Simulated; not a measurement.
The system is MgAl2C2.

```
Al Mg C
1.0
     3.37700    0.00000    0.00000
    -1.68850    2.92457    0.00000
     0.00000    0.00000    5.81700
Al Mg C
2 1 2
Direct
  0.66667 0.33333 0.62270
  0.33333 0.66667 0.37730
  0.00000 0.00000 0.00000
  0.66667 0.33333 0.26540
  0.33333 0.66667 0.73460
```

| Property | Result |
| --- | --- |
| Program | unnamed code |
| Task | relaxation of cell and atoms |
| Functional | r2SCAN |
| Dispersion | D4 |
| Potentials or basis | built-in PAW |
| Cutoff | 500 eV (not typed: the program's choice for these potentials) |
| k mesh | 9 × 9 × 5 |
| Occupations | fermi-dirac, width 0.05 eV |
| Spin | no spin polarisation |

At the start: volume 11.49 Å³/atom.

Task: How do energy, volume and symmetry change on relaxing?

Result: It ends after 7 steps and the volume is 11.30 Å³/atom (-1.7 %); space group P-3m1 (No. 164, to 0.05 Å).

The path:
```tsv
step	energy change (eV)	largest force (eV/Å)	volume (Å³)
1	0.0000	3.1226	57.45
2	-0.3638	1.0219	56.10
3	-0.4715	0.4804	56.20
4	-0.5028	0.1568	56.39
5	-0.5061	0.0123	56.49
6	-0.5061	0.0004	56.49
7	-0.5060	0.0003	56.49
```

Final structure:
```yaml
crystal:
  lattice:
    - [3.36503, 0.00000, 0.00000]
    - [-1.68252, 2.91420, 0.00000]
    - [0.00000, 0.00000, 5.76070]
  atoms:
    - { symbol: Al, position: [0.66667, 0.33333, 0.64965] }
    - { symbol: Al, position: [0.33333, 0.66667, 0.35035] }
    - { symbol: Mg, position: [0.00000, 0.00000, 0.00000] }
    - { symbol: C, position: [0.66667, 0.33333, 0.26966] }
    - { symbol: C, position: [0.33333, 0.66667, 0.73034] }
```

Caveat: the plane-wave basis is chosen anew once the cell has moved, so the energies of steps on either side of that aren't comparable; the PAW data sets come from PBE, with cores solved anew for the run's functional, which leaves a small shift of forces and pressure.

Time and hardware: the r2SCAN+D4 cell relaxation behind this (5 atoms in its input) took 33 s on 2 threads of Intel Xeon Platinum 8259CL (Skylake/Cascade Lake), with a peak memory of 0.56 GiB. Launch command: `dft run input.yaml --threads 2 --pin off --max-ram 5632MiB --backend cpu --events-out ev --progress --plain --runs-dir out`. The host was shared with other jobs. The program was a development build.
